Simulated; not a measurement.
The geometry is COD entry 1011070, unchecked; take it as a test cell. It is an old determination, and later ones may differ.

HgBr: DFT, PBE, PAW with the program's default frozen-core files, scalar-relativistic.

```yaml
crystal:
  lattice:
    - [-2.33, 2.33, 5.56]
    - [2.33, -2.33, 5.56]
    - [2.33, 2.33, -5.56]
  atoms:
    - { symbol: Hg, position: [0.108, 0.108, 0.0] }
    - { symbol: Hg, position: [0.892, 0.892, 0.0] }
    - { symbol: Br, position: [0.358, 0.358, 0.0] }
    - { symbol: Br, position: [0.642, 0.642, 0.0] }
kpoints:
  mp_grid: { grid: [6, 6, 8] }
  band_path:
    path:
      - [0.0, 0.0, 0.0]
      - [0.0, 0.0, 0.5]
      - [0.25, 0.25, 0.25]
      - [0.0, 0.5, 0.0]
      - [0.0, 0.0, 0.0]
      - [0.5, 0.5, -0.5]
      - [0.2939038158, 0.7060961842, -0.2939038158]
      - [-0.2939038158, 0.2939038158, 0.2939038158]
      - [0.0, 0.0, 0.0]
    npoints: 8
scf:
  occupations: { method: fermi_dirac, width: 0.01 }
hamiltonian:
  xc: pbe
  pseudopotentials: { kind: paw }
output:
  forces: true
  stress: true
  eigenvalues: true
  efg: { contact_densities: true }
  populations: true
  bader: true
  dos: { projected: true, de: 0.2, e_range: [-14, 8] }
```

Output:

```
Warning: crystal.symmetry: narrowed to the stabiliser of the k-point mesh — unitary ops 16 → 4; excluded 12 operations that carry a point of the 6×6×8 mesh (shift [0, 0, 0]) off the mesh (the run samples exactly the mesh kpoints.mp_grid names, as under crystal.symmetry.detect: false, and its converged state has the mesh's symmetry, not the crystal's; ε∞, the Born charges and the force constants of a linear response (`dielectric:` by the response, `phonons.method: dfpt`) are averaged over those of the crystal's operations that the state keeps within a tolerance, where `mesh_tensors`, `unaveraged_element` or `gamma_mean_max_change_ev_ang2` stands beside them; a row that `dielectric.field_direction` solves alone is averaged likewise, with nothing beside; a Γ-centred mesh of equal divisions is mapped onto itself by every operation and keeps the whole group, as does a half-shifted one under kpoints.further_shifts: images)
Hg: output.efg is read without spin–orbit coupling, which moves field gradients at and beside such atoms by some per cent and up to a factor of two; PAW files take it under magnetization.noncollinear and magnetization.spin_orbit
Engine: dft
Pseudopotentials: kind: paw
Pseudopotential: Hg, paw, valence charge 20, recommended cutoff 420 eV (normal)
Pseudopotential: Br, paw, valence charge 7, recommended cutoff 420 eV (normal)
Functional definition: PBE
  parameter kappa = 0.804
  parameter beta = 0.06672455060314922
  exchange = pbe_x(kappa = kappa, mu = beta*pi^2/3)
  correlation = pbe_c(beta = beta)
Crystal: 4 atoms, lattice volume = 120.739 Å³
Basis set: ecut = 420 eV, 2339 PW (Γ), exchange–correlation on 90×90×90 points (8 copies of the dense FFT grid, shifted against one another)
Bands: 33, of which v1, the nominal top of the filled ones, is band 27 counted from 1 (26 counted from 0)
Symmetry: 4 space group operations
k-points: 89 of 288
Non-local potential: Hg, projectors of the file, l = 0: 3, l = 1: 2, l = 2: 2, l = 3: 1
Non-local potential: Br, projectors of the file, l = 0: 2, l = 1: 2, l = 2: 2
PAW form: soft (Blöchl's): semilocal exchange-correlation on the pseudo side does not see the compensation charge
PAW one-centre angular grid: Hg, 590 points (default); XC on 64 Gauss nodes
PAW one-centre angular grid: Br, 110 points (default); XC on 64 Gauss nodes
Initial density: superposition of atomic densities (neutral atoms: chi_scale 0, normalization atom), corrected by the library's trained network
Initial wavefunctions: pseudopotential atomic-orbital guess
Functional: x = pbe(κ = 0.804, μ = 0.2195149727645171), c = pbe(β = 0.06672455060314922)
SCF iter   1: F=—  HF=-33194.466168 eV  |F-HF|=—  |Δ(HF+E_count)|=         —  Δρ=1.26e-3  dr2=1.23e-3  ethr=1.77e-3  ⟨swp⟩=7.6  Hψ=13978  notcnv=0
preconditioner: auto → Resta (q_TF=auto, 2.386 Å⁻¹)  ε∞=4.9  [insulator: Δε(μ)=1.603 eV  Ē_g=10.600 eV  σ=0.010 eV  W_gap=1.00  n_scr=32 (ndim 8)  ℏωp=20.8 eV  f_vac=0.077  D(μ)=0.00/eV (n_scr^D=0)  ε∞_Penn≈4.9]
SCF iter   2: F=—  HF=-33194.466358 eV  |F-HF|=—  |Δ(HF+E_count)|=   1.90e-4  Δρ=6.90e-4  dr2=3.30e-4  ethr=2.27e-6  ⟨swp⟩=3.1  Hψ=7820  notcnv=0  defer=145
SCF iter   3: F=—  HF=-33194.466452 eV  |F-HF|=—  |Δ(HF+E_count)|=   9.41e-5  Δρ=2.11e-4  dr2=3.60e-5  ethr=6.11e-7  ⟨swp⟩=2.0  Hψ=4858  notcnv=0  defer=145
SCF iter   4: F=—  HF=-33194.466395 eV  |F-HF|=—  |Δ(HF+E_count)|=   5.65e-5  Δρ=4.56e-5  dr2=4.30e-6  ethr=6.67e-8  ⟨swp⟩=2.0  Hψ=4483  notcnv=0  defer=145
SCF iter   5: F=—  HF=-33194.466396 eV  |F-HF|=—  |Δ(HF+E_count)|=   9.15e-7  Δρ=1.67e-5  dr2=5.83e-7  ethr=7.95e-9  ⟨swp⟩=2.9  Hψ=4424  notcnv=0  defer=145
SCF iter   6: F=-33194.466396 eV  HF=-33194.466396 eV  |F-HF|=1.68e-8  |Δ(HF+E_count)|=   1.16e-7  Δρ=4.64e-6  dr2=4.18e-8  ethr=1.85e-10  ⟨swp⟩=9.4  Hψ=13802  notcnv=0
SCF 1 converged in 6 iterations: F = -33194.466396 eV  dr2 = 4.18e-8
  greatest PAW one-centre occupation: 1.000 electrons in one spin orbital (limit 2), on the Hg atom at site 1 (counted from 0), in its partial waves of l = 0
NSCF: frozen V_eff on 65 k-points
SCF converged after 6 iterations
Free energy (F): -33194.466396 eV
Harris-Foulkes:  -33194.466396 eV  (|F-HF|=1.68e-8)
Internal energy: -33194.466396 eV  (E = F + TS)
E sigma→0 (E₀):  -33194.466396 eV
Fermi energy:    6.794247 eV
--- Per-component energies (eV) ---
  E_band       = -1067.127648
  E_kinetic    = 1474.029820
  E_local      = -7658.763933  (includes V_loc(G=0)·N_el)
  E_nonlocal   = 287.076619
  E_hartree    = 3234.346400
  E_xc         = -967.882116
  E_vxc        = -729.100035  (∫ρ·V_xc dr)
  E_paw        = -24384.003675  (= ΣΔE_a)
  E_vpaw       = -909.054814  (= ΣTr[D̂ρ^β])
  E_aug_tail   = 0.001843  (compensation charges beyond the density's cutoff)
  E_ewald      = -5179.271355
  E_smearing   = -0.000000  (= −TS)
  E_closure    = -0.000000  (closes the sum)
  Σ components = -33194.466396   (vs F -33194.466396, Δ=0.00e0)
--- Forces (eV/Å), atoms counted from 1 ---
  atom   1  Hg    -0.00000669    -0.00000669     3.59184862
  atom   2  Hg     0.00000669     0.00000669    -3.59184862
  atom   3  Br    -0.00000324    -0.00000324    -1.04536664
  atom   4  Br     0.00000324     0.00000324     1.04536664
  max |Σ_I F_I| component: 0.00e0 eV/Å
--- Stress (GPa, compression-positive) ---
        0.956013      -0.000131       0.000017
       -0.000131       0.956013       0.000017
        0.000017       0.000017       7.055224
  P = ⅓ Tr σ = 2.9891 GPa (29.891 kbar)
--- PAW observables at the nuclei: V_zz in 10²¹ V/m², potentials from the cell's mean, atoms counted from 1 ---
  atom   1  Hg V_zz =   -35.805832   η = 0.0000   by run symmetry: allowed
            electrostatic potential = -16787.432010 V   contact ρ = 14129448.613191 e/Å³
  atom   2  Hg V_zz =   -35.805832   η = 0.0000   by run symmetry: allowed
            electrostatic potential = -16787.432010 V   contact ρ = 14129448.613191 e/Å³
  atom   3  Br V_zz =   +24.170722   η = 0.0001   by run symmetry: allowed
            electrostatic potential = -4909.158386 V   contact ρ = 293248.970774 e/Å³
  atom   4  Br V_zz =   +24.170722   η = 0.0001   by run symmetry: allowed
            electrostatic potential = -4909.158386 V   contact ρ = 293248.970774 e/Å³
--- Band table (eV; the first three rows and the last of 89) ---
  k-point 0: bands = ["-107.5609", "-107.5408", "-56.3146", "-55.9927", "-55.9698", "-55.9698", "-55.9390", "-55.9390", "-8.0058", "-7.3503", "-1.5610", "-0.3208", "-0.3208", "0.5240", "0.5582", "0.8152", "0.8925", "1.1610", "1.1610", "1.5605", "2.7558", "2.8464", "3.9132", "4.5303", "4.5303", "4.5946", "4.5946", "8.7175", "11.9802", "11.9802", "12.1924", "13.3630", "13.8835"]
  k-point 1: bands = ["-107.5609", "-107.5408", "-56.3146", "-55.9927", "-55.9698", "-55.9698", "-55.9390", "-55.9390", "-7.9718", "-7.3572", "-1.5592", "-0.3428", "-0.3250", "0.5168", "0.5385", "0.8234", "0.8427", "1.1523", "1.2019", "1.5157", "2.4036", "2.9539", "3.5939", "4.4438", "4.5314", "5.1029", "5.1935", "8.8560", "10.6400", "11.5499", "12.5881", "13.3454", "14.0194"]
  k-point 2: bands = ["-107.5609", "-107.5408", "-56.3146", "-55.9927", "-55.9698", "-55.9698", "-55.9391", "-55.9390", "-7.8945", "-7.3795", "-1.5556", "-0.3863", "-0.3344", "0.4699", "0.5792", "0.8073", "0.8523", "1.1260", "1.2730", "1.4505", "2.1058", "3.2262", "3.4264", "4.2336", "4.3548", "5.3833", "5.6053", "9.1207", "10.1867", "11.1418", "12.2340", "12.6765", "13.5019"]
  k-point 88: bands = ["-107.5609", "-107.5408", "-56.3145", "-55.9927", "-55.9698", "-55.9698", "-55.9390", "-55.9390", "-7.7451", "-7.6260", "-1.5612", "-0.3775", "-0.3775", "0.4879", "0.5908", "0.8531", "0.8578", "1.1937", "1.3371", "1.3371", "2.0222", "3.8509", "3.8877", "3.8877", "4.7234", "5.0858", "5.0858", "8.3391", "11.4377", "12.6171", "12.9260", "12.9260", "15.1335"]
--- Löwdin populations: 4 sites ---
  site symbol       q [e]
     0     Hg     19.2804
     1     Hg     19.2804
     2     Br      7.5614
     3     Br      7.5614
  spilling = 0.005858 (of n_electrons = 54.000000)
--- Bader charges: 4 sites ---
  site symbol  charge [e]  shift [e]
     0     Hg      0.4329     0.0001
     1     Hg      0.4329     0.0001
     2     Br     -0.4329     0.0001
     3     Br     -0.4329     0.0001
  estimated error of the sums over rays = 1.8e-4 e
```

populations.tsv:

```
# site	symbol	l	j	q
# orbitals = lowdin
# n_electrons = 54.000000
# spilling = 0.005858
0	Hg	0_5S	-	1.996100
0	Hg	0_6S	-	1.332623
0	Hg	1_5P	-	5.998864
0	Hg	2_5D	-	9.952837
1	Hg	0_5S	-	1.996100
1	Hg	0_6S	-	1.332623
1	Hg	1_5P	-	5.998864
1	Hg	2_5D	-	9.952837
2	Br	0_4S	-	1.985680
2	Br	1_4P	-	5.575721
3	Br	0_4S	-	1.985680
3	Br	1_4P	-	5.575721
```

bader_charges.tsv:

```
# site	symbol	x_ang	y_ang	z_ang	partial_charge_e	electrons	volume_ang3	relative_density_drop	shared_charge_e	partial_wave_shift_e
# quadrature_error_electrons = 1.8e-4
0	Hg	0.0000	0.0000	1.2010	0.43293	79.56707	27.41	-	0.43293	0.00005
1	Hg	0.0000	0.0000	9.9190	0.43293	79.56707	27.41	-	0.43293	0.00005
2	Br	0.0000	0.0000	3.9810	-0.43293	35.43293	32.96	-	-0.43293	0.00005
3	Br	0.0000	0.0000	7.1390	-0.43292	35.43292	32.96	-	-0.43292	0.00005
```

Run time: the run behind this (4 atoms in its input) took 89 s (wall time) on one thread (processor not recorded). The program was a development build.
